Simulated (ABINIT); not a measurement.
SnS2 (Berndtite-2T):

```xyz
3
Lattice="3.6390 0.0000 0.0000 -1.8195 3.1515 0.0000 0.0000 0.0000 5.8680" Properties=species:S:1:pos:R:3 pbc="T T T"
Sn    0.0000    0.0000    0.0000
S     1.8195    1.0505    4.4010
S     0.0000    2.1010    1.4670
```

| Quantity | Value |
| --- | --- |
| Program | ABINIT 10.8.3 (patched build) |
| Task | relaxation of cell and atoms |
| Functional | PBEsol |
| Potentials or basis | PseudoDojo NC SR PBEsol v0.4.1 standard |
| Cutoff | 871 eV |
| k mesh | 6 × 6 × 4 |
| Occupations | fermi-dirac, width 0.05 eV |
| Spin | no spin polarisation |

At the start: pressure 1.5 GPa; volume 22.43 Å³/atom.

Q: How do energy, volume and symmetry change on relaxing?

A: Over 9 steps the energy falls by 2.5 meV/atom and the volume is 23.41 Å³/atom (+4.3 %); space group P-3m1 (No. 164, to 0.05 Å).

Step by step:
```tsv
step	energy change (eV)	largest force (eV/Å)	pressure (GPa)	volume (Å³)
1	0.0000	0.1345	1.48	67.30
2	-0.0027	0.0741	1.02	67.60
3	-0.0056	0.0290	0.10	68.45
4	-0.0059	0.0207	-0.03	68.70
5	-0.0062	0.0084	-0.06	68.95
6	-0.0071	0.0070	-0.04	69.59
7	-0.0074	0.0164	-0.09	70.15
8	-0.0074	0.0069	0.03	70.30
9	-0.0075	0.0005	0.00	70.22
```

Final structure:
```
Sn S
1.0
     3.65778    0.00000    0.00000
    -1.82889    3.16773    0.00000
     0.00000    0.00000    6.06043
Sn S
1 2
Direct
  0.00000 0.00000 0.00000
  0.66667 0.33333 0.75670
  0.33333 0.66667 0.24330
```

Caveat: this functional lacks dispersion, which binds the layers, so the pressure and a relaxed spacing across them are unreliable.

Cost: the PBEsol cell relaxation behind this (3 atoms in its input) took 11 min (wall time) on one thread of Arm Neoverse V1. The command was `abinit run.abi > log 2>&1`. The host was shared with other jobs, which can slow a run.
